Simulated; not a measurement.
This run on TaAu needs a look.

The input input.yaml:

```yaml
crystal:
  lattice:
    - [2.91364294, 0.0, 0.0]
    - [0.0, 2.91364294, 0.0]
    - [0.0, 0.0, 25.2466412]
  atoms:
    - { symbol: Ta, position: [0.5, 0.5, 0.2970692196] }
    - { symbol: Au, position: [0.0, 0.0, 0.3782415318] }
    - { symbol: Ta, position: [0.5, 0.5, 0.4594138439] }
    - { symbol: Au, position: [0.0, 0.0, 0.5405861561] }
    - { symbol: Ta, position: [0.5, 0.5, 0.6217584682] }
    - { symbol: Au, position: [0.0, 0.0, 0.7029307804] }
hamiltonian:
  xc: lda
  pseudopotentials: { kind: paw }
kpoints:
  mp_grid: { grid: [9, 9, 1] }
scf:
  occupations: { method: fermi_dirac, width: 0.05 }
  mixing: { algorithm: broyden, beta: 0.95, ndim: 1, preconditioner: none }
  max_iter: 75
output:
  forces: true
  eigenvalues: true
relax:
  f_tol: 0.02
  max_steps: 40
  constraints: [{ sites: [0, 1, 2] }]
efield:
  axis: 3
  dipole_correction: true
  ramp_width: 0.04
```

Potentials or basis: built-in PAW.

Command:

```bash
$ dft run input.yaml --threads 4 --pin off --max-ram 11264MiB --backend cpu --events-out ev --progress --plain --runs-dir out
```

Output:

```text
Warning: RAYON_NUM_THREADS=4 ignored (pool sized by the plan → 4); use --threads N
The last accepted step is kept in <dir> (removed where the run ends without a failure and the disk answers)
Engine: dft, x86_64-unknown-linux-gnu
Pseudopotentials: kind: paw
[... 28 lines left out ...]
SCF iter   7: F=—  HF=-222827.045976 eV  |F-HF|=—  |Δ(HF+E_count)|=    3.23e5  Δρ=2.58e0  dr2=2.61e5  ethr=1.77e-3  p=-36.855 e·Å  D=-3.11e1 V/Å  ΔV_dip=785.57 eV  dr2_dipole=4.33e4  V_vac-E_F(+/−)=2822.63/2007.34 eV  ⟨swp⟩=46.0  Hψ=52698  notcnv=657  defer=155  κ⁻¹=1.0e0(r=1)
SCF iter   8: F=—  HF=-469223.158729 eV  |F-HF|=—  |Δ(HF+E_count)|=    2.46e5  Δρ=3.24e0  dr2=4.28e5  ethr=1.77e-3  p=258.097 e·Å  D=2.18e2 V/Å  ΔV_dip=-5501.37 eV  dr2_dipole=2.93e5  V_vac-E_F(+/−)=-235.74/5266.12 eV  ⟨swp⟩=46.0  Hψ=54062  notcnv=712  defer=147  κ⁻¹=1.0e0(r=1)
WARN: SCF iteration 8: the Harris–Foulkes energy stands at -4.6922e5 eV, against -67640.3922 eV at iteration 1 (that of least residual so far), and has stood under the runaway watch's bar for 3 iterations running; the SCF is not ended for it (`scf.max_iter` in the input reference has the rule and what to try)
SCF iter   9: F=—  HF=-146129.481098 eV  |F-HF|=—  |Δ(HF+E_count)|=    3.23e5  Δρ=2.80e0  dr2=1.71e5  ethr=1.77e-3  p=-44.532 e·Å  D=-3.76e1 V/Å  ΔV_dip=949.22 eV  dr2_dipole=2.10e3  V_vac-E_F(+/−)=1596.31/678.27 eV  ⟨swp⟩=46.0  Hψ=53885  notcnv=489  defer=156  κ⁻¹=1.0e0(r=1)
SCF iter  10: F=—  HF=-335296.990495 eV  |F-HF|=—  |Δ(HF+E_count)|=    1.89e5  Δρ=2.71e0  dr2=3.48e5  ethr=1.77e-3  p=-166.713 e·Å  D=-1.41e2 V/Å  ΔV_dip=3553.51 eV  dr2_dipole=3.16e5  V_vac-E_F(+/−)=3346.49/-194.88 eV  ⟨swp⟩=46.0  Hψ=52100  notcnv=724  defer=139  κ⁻¹=1.0e0(r=1)
SCF iter  11: F=—  HF=-180932.759349 eV  |F-HF|=—  |Δ(HF+E_count)|=    1.54e5  Δρ=2.17e0  dr2=2.39e5  ethr=1.77e-3  p=119.745 e·Å  D=1.01e2 V/Å  ΔV_dip=-2552.38 eV  dr2_dipole=2.79e5  V_vac-E_F(+/−)=-35.26/2487.45 eV  ⟨swp⟩=46.0  Hψ=56248  notcnv=527  defer=139  κ⁻¹=1.0e0(r=1)
SCF iter  12: F=—  HF=-239137.145885 eV  |F-HF|=—  |Δ(HF+E_count)|=    5.82e4  Δρ=2.30e0  dr2=2.39e5  ethr=1.77e-3  p=-53.728 e·Å  D=-4.54e1 V/Å  ΔV_dip=1145.22 eV  dr2_dipole=3.69e3  V_vac-E_F(+/−)=4497.67/3322.40 eV  ⟨swp⟩=46.0  Hψ=54119  notcnv=664  defer=136  κ⁻¹=1.0e0(r=1)
```

Question: What happened, and what is wrong with the input?

Answer: The run was cut off at its time limit. The input holds a flaw that was put in on purpose: mixing far too strong (scf.mixing = algorithm broyden, beta 0.95, ndim 1, preconditioner none).

Timing: of two timed runs behind this (inputs of 6 atoms; 1 unconverged or failed), the shorter lasted 19 s of wall time and the longer 44 s, on 4 threads of Intel Xeon Platinum 8375C (Ice Lake). The hosts were shared, and the program was a development build.
